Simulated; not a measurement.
input.yaml

```yaml
crystal:
  lattice:
    - [-2.0826943358, 2.0826943358, 4.8081741286]
    - [2.0826943358, -2.0826943358, 4.8081741286]
    - [2.0826943358, 2.0826943358, -4.8081741286]
  atoms:
    - { symbol: "Y", position: [0.0, 0.0, 0.0] }
    - { symbol: Si, position: [0.3701551024, 0.3701551024, 0.0] }
    - { symbol: Si, position: [0.6298448976, 0.6298448976, 0.0] }
    - { symbol: Os, position: [0.75, 0.25, 0.5] }
    - { symbol: Os, position: [0.25, 0.75, 0.5] }
basis:
  ecutwfc: 500
kpoints:
  mp_grid: { grid: [12, 12, 12] }
  band_path:
    path:
      - [[0.0, 0.0, 0.0], [0.0, 0.0, 0.5], [0.25, 0.25, 0.25], [0.0, 0.5, 0.0], [0.0, 0.0, 0.0], [0.5, 0.5, -0.5], [0.29690625, 0.70309375, -0.29690625]]
      - [[-0.29690625, 0.29690625, 0.29690625], [0.0, 0.0, 0.0]]
      - [[0.0, 0.0, 0.5], [-0.0938125, 0.0938125, 0.5]]
      - [[0.5, 0.5, -0.0938125], [0.5, 0.5, -0.5]]
    npoints: 14
hamiltonian:
  xc: r2scan
scf:
  occupations: { method: gaussian, width: 0.1 }
  n_extra_bands: 12
output:
  forces: true
  stress: true
  eigenvalues: true
  populations: true
  dos: { projected: true, de: 0.02, nscf_kmesh: { grid: [18, 18, 18] } }
  bader: true
```

Command:
```bash
dft run input.yaml --threads 1 --pin off --max-ram 2560MiB --backend cpu --events-out ev --progress --plain --runs-dir out
```

Level of theory: DFT r2SCAN, scalar-relativistic, plane waves, PAW.

Abridged output (final results; tables in files aren't shown):

```
SCF 1 converged in 8 iterations: F = -27937.073083 eV  dr2 = 1.48e-8
SCF converged after 8 iterations
Free energy (F): -27937.073083 eV
Harris-Foulkes:  -27937.073083 eV  (|F-HF|=3.76e-9)
Internal energy: -27937.060927 eV  (E = F + TS)
E sigma→0 (E₀):  -27937.067005 eV
Entropy (-TS):   -0.012156 eV (-2.431 meV/atom)
Fermi energy:    15.518189 eV
--- Per-component energies (eV) ---
  E_band       = -444.233477
  E_kinetic    = 1525.682898
  E_local      = -3565.827543  (includes V_loc(G=0)·N_el)
  E_nonlocal   = 95.787483
  E_hartree    = 1447.467589
  E_xc         = -782.581586
  E_vxc        = -958.734723  (∫ρ·V_xc dr)
  E_paw        = -21959.918943  (= ΣΔE_a)
  E_vpaw       = -489.839313  (= ΣTr[D̂ρ^β])
  E_aug_tail   = -0.000262  (compensation charges beyond the density's cutoff)
  E_vtau       = 53.768881  (kinetic-family band-sum trace: ∫τ·v_τ [+ j·A + Jᵃ·Aᵃ] dr)
  E_ewald      = -4696.593718
  E_core_change = -1.076845  (= ΣΔE_core)
  E_smearing   = -0.012156  (= −TS)
--- Forces (eV/Å), atoms counted from 1 ---
  atom   1  Y      0.00000000     0.00000000     0.00000000
  atom   2  Si     0.00000000     0.00000000    -0.00010594
  atom   3  Si     0.00000000     0.00000000     0.00010594
  atom   4  Os     0.00000000     0.00000000     0.00000000
  atom   5  Os     0.00000000     0.00000000     0.00000000
--- Stress (GPa, compression-positive) ---
        0.000276       0.000000       0.000000
        0.000000       0.000276       0.000000
        0.000000       0.000000       0.005562
  P = ⅓ Tr σ = 0.0020 GPa (0.020 kbar)
--- Band table (eV; the first three rows and the last of 163) ---
  k-point 0: bands = ["-71.7494", "-71.7243", "-30.8181", "-30.8181", "-30.5662", "-30.5662", "-30.5523", "-30.4920", "-28.3856", "-7.7560", "-7.7560", "-7.6648", "3.7843", "7.2838", "9.0307", "10.9196", "10.9196", "11.1238", "13.0800", "13.5109", "13.5109", "14.3789", "14.7390", "15.1193", "15.1193", "15.3439", "15.8761", "18.0635", "18.9093", "19.1711", "19.1711", "19.9050", "21.0065", "21.1287", "22.0230", "22.0230", "24.6821", "24.6821"]
  k-point 1: bands = ["-71.7485", "-71.7251", "-30.8205", "-30.7998", "-30.5860", "-30.5645", "-30.5502", "-30.4940", "-28.3850", "-7.7625", "-7.7603", "-7.6641", "3.9276", "7.3501", "9.1421", "10.6723", "11.0098", "11.3163", "12.6944", "13.0196", "13.9184", "14.3373", "14.7467", "15.0352", "15.1373", "15.2461", "15.7314", "17.9652", "18.0826", "19.4147", "19.4259", "20.7935", "20.8436", "21.4912", "21.6824", "22.6869", "23.9448", "24.5829"]
  k-point 2: bands = ["-71.7462", "-71.7274", "-30.8272", "-30.7496", "-30.6397", "-30.5597", "-30.5444", "-30.4993", "-28.3833", "-7.7792", "-7.7718", "-7.6624", "4.3291", "7.5283", "9.3292", "10.4023", "11.2605", "11.6301", "11.9509", "12.2699", "14.2921", "14.3542", "14.6300", "14.8424", "14.9058", "14.9371", "15.5329", "17.2998", "18.1934", "19.5044", "20.0203", "20.9248", "21.1922", "21.4369", "22.3053", "23.2488", "23.7806", "23.9771"]
  k-point 162: bands = ["-71.7494", "-71.7243", "-30.8182", "-30.8182", "-30.5662", "-30.5662", "-30.5573", "-30.4916", "-28.3791", "-7.7521", "-7.7521", "-7.6943", "5.0351", "5.5495", "9.3339", "10.9449", "10.9449", "11.2070", "12.4053", "12.5998", "12.8688", "12.8688", "15.7857", "16.0359", "16.0359", "16.5962", "18.0628", "18.2579", "18.7996", "19.5234", "19.7903", "19.7903", "20.4765", "21.4469", "21.4469", "22.5419", "22.6449", "22.6449"]
--- Löwdin populations: 5 sites ---
  site symbol q [e]
     0      Y     10.4897
     1     Si      4.1793
     2     Si      4.1793
     3     Os     15.8379
     4     Os     15.8379
  spilling = 0.009332 (of n_electrons = 51.000000)
--- Bader charges: 5 sites ---
  site symbol charge [e]  shift [e]
     0      Y      1.8085     0.0000
     1     Si      0.6716     0.0402
     2     Si      0.6717     0.0402
     3     Os     -1.5759     0.0402
     4     Os     -1.5759     0.0402
  estimated error of the sums over rays = 8.9e-4 e
```

Self-consistency was reached.

The run took 3.9 min on 1 thread of Arm Neoverse V1, on a shared host, peak memory 1.5 GiB.

Spin–orbit coupling is left out, which can shift energies with elements as heavy as these.